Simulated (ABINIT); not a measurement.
# BiO (R3m) in ABINIT: relaxation of cell and atoms with LDA

Aim: the relaxation of cell and atoms of BiO with LDA.

All numbers are computed with ABINIT 10.8.3 (patched build); they aren't measurements. Logs are shortened: lines on timing, memory, paths and dates and some standing lists are left out, and cuts for length are marked. The log counts tension as positive stress, the text compression.

**1. The crystal as given**

The structure is trigonal, space group R3m (No. 160). Conventional cell: a = 4.000 Å, b = 4.000 Å, c = 9.367 Å, α = 90.00°, β = 90.00°, γ = 120.00°. Bi (site symmetry 3m) has 4 O at 2.41 to 2.44 Å as nearest neighbours. Around O (site symmetry 3m) lie 4 Bi at 2.41 to 2.44 Å.

The cell comes from a database or a generator and needn't be the stable form of this composition.

**2. Relaxation of cell and atoms, LDA**

File run.abi:

```
# Pseudopotentials
pp_dirpath "./"
pseudos "Bi.LDA_PW-JTH.xml, O.LDA_PW-JTH.xml"

# Structure
acell 7.3387894634 7.3387894634 7.3387894634
rprim
     0.5149705604     0.2973183917     0.8039944626
    -0.5149705604     0.2973183917     0.8039944626
     0.0000000000    -0.5946367834     0.8039944626
ntypat 2
znucl 83 8
natom 2
typat 1 2
xred
     0.0072720000     0.0072720000     0.0072720000
     0.2677280000     0.2677280000     0.2677280000
chkprim 0
chksymtnons 0
tolsym 1.0e-6

# Plane-wave basis
ecut 816.341587 eV
pawecutdg 52.0

# k points
kptopt 1
ngkpt 8 8 8
nshiftk 1
shiftk 0.0 0.0 0.0

# Exchange and correlation
ixc 7

# Bands and occupations
nband 15
occopt 3
tsmear 0.00183747

# SCF cycle
nstep 100
tolvrs 1.0e-9

# Output
iomode 3
prtwf 0
prtden 0
prteig 0
prtebands 0
enunit 1

# Relaxation
ionmov 2
ntime 60
tolmxf 5.0e-5
optcell 2
dilatmx 1.08
ecutsm 0.5
```

Potentials or basis: JTH PAW LDA v2.0.

The run is started by

```console
> abinit run.abi > log 2>&1
```

run.abo:

```text
.Version 10.8.3 of ABINIT
 Symmetries : space group R3 m (#160); Bravais hR (rhombohedral)
================================================================================
 Values of the parameters that define the memory need of the present run
     intxc =       0    ionmov =       2      iscf =      17    lmnmax =      18
     lnmax =       6     mgfft =      40  mpssoang =       3    mqgrid =    3001
     natom =       2  nloc_mem =       2    nspden =       1   nspinor =       1
    nsppol =       1      nsym =       6    n1xccc =       1    ntypat =       2
    occopt =       3   xclevel =       1
       mpw =        2904          nfft =       64000          nkpt =          65
 PAW method is used; the additional fine FFT grid is defined by:
   mgfftf=        54    nfftf =    157464
================================================================================
================================================================================

--------------------------------------------------------------------------------
------------- Echo of variables that govern the present computation ------------
--------------------------------------------------------------------------------
 -outvars: echo values of preprocessed input variables --------
            acell      7.3387894634E+00  7.3387894634E+00  7.3387894634E+00 Bohr
              amu      2.08980370E+02  1.59994000E+01
          chkprim           0
      chksymtnons           0
          dilatmx      1.08000000E+00
             ecut      3.00000000E+01 Hartree
           ecutsm      5.00000000E-01 Hartree
           enunit           1
           ionmov           2
                       outvar_i_n : Printing only first  50 k-points.
              ixc           7
                       outvar_i_n : Printing only first  50 k-points.
         kptrlatt        8    0    0      0    8    0      0    0    8
          kptrlen      5.87103157E+01
            natom           2
            nband          15
            ngfft          40      40      40
          ngfftdg          54      54      54
             nkpt          65
            nstep         100
             nsym           6
            ntime          60
           ntypat           2
                       prtocc : prtvol=0, do not print more k-points.
           occopt           3
          optcell           2
        pawecutdg      5.20000000E+01 Hartree
           prtden           0
        prtebands           0
           prteig           0
            prtwf           0
            rprim      5.1497056040E-01  2.9731839170E-01  8.0399446260E-01
                      -5.1497056040E-01  2.9731839170E-01  8.0399446260E-01
                       0.0000000000E+00 -5.9463678340E-01  8.0399446260E-01
          spgroup         160
           tolsym      1.00000000E-06
           tolvrs      1.00000000E-09
           tsmear      1.83747000E-03 Hartree
            typat      1  2
           useylm           1
                       outvars : Printing only first  50 k-points.
[... 1673 lines left out ...]

 cartesian coordinates (angstrom) at end:
    1      0.00000000000000    -0.00000000000000     0.06418109072571
    2      0.00000000000000     0.00000000000000     2.44293288313911

 cartesian forces (hartree/bohr) at end:
    1      0.00000000000000     0.00000000000000     0.00000110266784
    2     -0.00000000000000    -0.00000000000000    -0.00000110266784
 frms,max,avg= 6.3662557E-07 1.1026678E-06   0.000E+00  0.000E+00 -7.572E-06 h/b

 cartesian forces (eV/Angstrom) at end:
    1      0.00000000000000     0.00000000000000     0.00005670146005
    2     -0.00000000000000    -0.00000000000000    -0.00005670146005
 frms,max,avg= 3.2736603E-05 5.6701460E-05   0.000E+00  0.000E+00 -3.893E-04 e/A
 length scales=  7.164026064475  7.164026064475  7.164026064658 bohr
              =  3.791039329063  3.791039329063  3.791039329160 angstroms
 Fermi (or HOMO) energy (eV) =   7.34750   Average Vxc (eV)=  -9.77008
 Eigenvalues (   eV  ) for nkpt=  65  k points:
 kpt#   1, nband= 15, wtk=  0.00195, kpt=  0.0000  0.0000  0.0000 (reduced coord)
 -16.41244  -16.41244  -16.38923  -16.35116  -16.35116  -12.56775   -2.94109    2.69883
   2.69883    2.95973    9.47325    9.47325    9.94473   12.95907   17.40883
 prteigrs : prtvol=0 or 1, do not print more k-points.

--- !EnergyTerms
iteration_state     : {dtset: 1, itime: 16, icycle: 1, }
comment             : Components of total free energy in Hartree
kinetic             :  1.22070161113815E+01
hartree             :  2.34981097554486E+01
xc                  : -5.39850873532799E+00
Ewald energy        : -6.50899895456546E+01
psp_core            :  2.36906857902927E+00
local_psp           : -7.72636399536481E+01
PAW spherical_terms :  2.12030379241655E+01
internal            : -8.84749058646058E+01
'-kT*entropy'       : -3.99926751402486E-04
total_energy        : -8.84753057913572E+01
total_energy_eV     : -2.40753571911990E+03
...

--- !EnergyTermsDC
iteration_state     : {dtset: 1, itime: 16, icycle: 1, }
comment             : '"Double-counting" decomposition of free energy'
band_energy         : -6.41366006345844E+00
Ewald energy        : -6.50899895456546E+01
psp_core            :  2.36906857902927E+00
xc_dc               : -2.22803535721310E+01
PAW spherical_terms :  2.94003603782333E+00
internal            : -8.84748985643915E+01
'-kT*entropy'       : -3.99926751402486E-04
total_energy_dc     : -8.84752984911429E+01
total_energy_dc_eV  : -2.40753552047095E+03
...

--- !EnergyTermsWithPAWCore
iteration_state     : {dtset: 1, itime: 16, icycle: 1, }
comment             : 'Components of total free energy, including PAW core contributions'
Total energy        : -2.15942538977749E+04
Total energy DC     : -2.15942538904747E+04
Total energy (eV)   : -5.87609583506134E+05
Total energy DC (eV): -5.87609583307485E+05
...

 rms coord change=  2.3211E-04   atom, delta coord (reduced):
     1       -0.000232112650     -0.000232112650     -0.000232112650
     2        0.000232112650      0.000232112650      0.000232112650

 Cartesian components of stress tensor (hartree/bohr^3)
  sigma(1 1)=  5.05922971E-08  sigma(3 2)=  0.00000000E+00
  sigma(2 2)=  5.05906477E-08  sigma(3 1)=  0.00000000E+00
  sigma(3 3)=  5.57506834E-08  sigma(2 1)=  0.00000000E+00

-Cartesian components of stress tensor (GPa)         [Pressure= -1.5390E-03 GPa]
- sigma(1 1)=  1.48847677E-03  sigma(3 2)=  0.00000000E+00
- sigma(2 2)=  1.48842824E-03  sigma(3 1)=  0.00000000E+00
- sigma(3 3)=  1.64024173E-03  sigma(2 1)=  0.00000000E+00

== END DATASET(S) ==============================================================
================================================================================

 -outvars: echo values of variables after computation  --------
            acell      7.1640260645E+00  7.1640260645E+00  7.1640260647E+00 Bohr
           etotal     -8.8475298491E+01
            fcart      8.1550986888E-22  8.2113549372E-22  1.1026678388E-06
                      -8.1550986888E-22 -8.2113549372E-22 -1.1026678388E-06
            rprim      5.1775371837E-01  2.9892524870E-01  8.0160762396E-01
                      -5.1775371837E-01  2.9892524870E-01  8.0160762396E-01
                       0.0000000000E+00 -5.9785049739E-01  8.0160762394E-01
           strten      5.0592297091E-08  5.0590647685E-08  5.5750683386E-08
                       0.0000000000E+00  0.0000000000E+00  0.0000000000E+00
           xangst      7.7686671805E-19 -3.5883716036E-19  6.4181090726E-02
                       7.5461343049E-17  5.0390794590E-17  2.4429328831E+00
             xred      7.0398873500E-03  7.0398873500E-03  7.0398873500E-03
                       2.6796011265E-01  2.6796011265E-01  2.6796011265E-01
 Calculation completed.
```

Run time: 19 min. Hardware: 1 thread of Arm Neoverse V2, shared host; peak memory 0.21 GiB.

What came out:

- Free energy: -2407.5355 eV
- Relaxed volume: 20.28 Å³/atom
- Relaxed cell: a = 3.791 Å, b = 3.791 Å, c = 3.791 Å, α = 62.36°, β = 62.36°, γ = 62.36°
- Space group after relaxing (to 0.05 Å): R3m (No. 160)
- Energy gained by relaxing: 23.0 meV/atom
- Ionic steps: 16
- Pressure after relaxing: 0.0 GPa
- Band gap on the k mesh: none (metal or under the smearing width)
- Valence electrons inside the program's atomic spheres: Bi 12.07; O 4.46

Step by step:
```csv
step,energy change (eV),largest force (eV/Å),pressure (GPa),volume (Å³)
1,0.0000,0.0462,-5.18,43.26
2,-0.0197,0.0386,-4.03,42.58
3,-0.0455,0.0110,0.49,40.38
4,-0.0458,0.0129,-0.04,40.61
5,-0.0459,0.0115,-0.01,40.59
6,-0.0459,0.0026,0.07,40.56
7,-0.0459,0.0031,0.05,40.56
8,-0.0459,0.0049,0.01,40.58
9,-0.0459,0.0049,0.00,40.59
10,-0.0459,0.0046,-0.02,40.59
11,-0.0459,0.0041,-0.04,40.60
12,-0.0459,0.0029,-0.07,40.61
13,-0.0460,0.0015,-0.09,40.61
14,-0.0460,0.0002,-0.06,40.59
15,-0.0460,0.0005,-0.02,40.57
16,-0.0460,0.0001,0.00,40.56
```

Final structure:
```cif
data_structure
_symmetry_space_group_name_H-M 'P 1'
_symmetry_Int_Tables_number 1
_cell_length_a 3.7910
_cell_length_b 3.7910
_cell_length_c 3.7910
_cell_angle_alpha 62.363
_cell_angle_beta 62.363
_cell_angle_gamma 62.363
_cell_volume 40.56
loop_
_atom_site_label
_atom_site_type_symbol
_atom_site_fract_x
_atom_site_fract_y
_atom_site_fract_z
_atom_site_occupancy
Bi1 Bi 0.00704 0.00704 0.00704 1
O1 O 0.26796 0.26796 0.26796 1
```

Caveat: spin-orbit coupling is left out, which moves the levels of the heavy elements; an odd number of electrons without spin polarisation forces a metal; a magnetic or distorted state may lie lower.
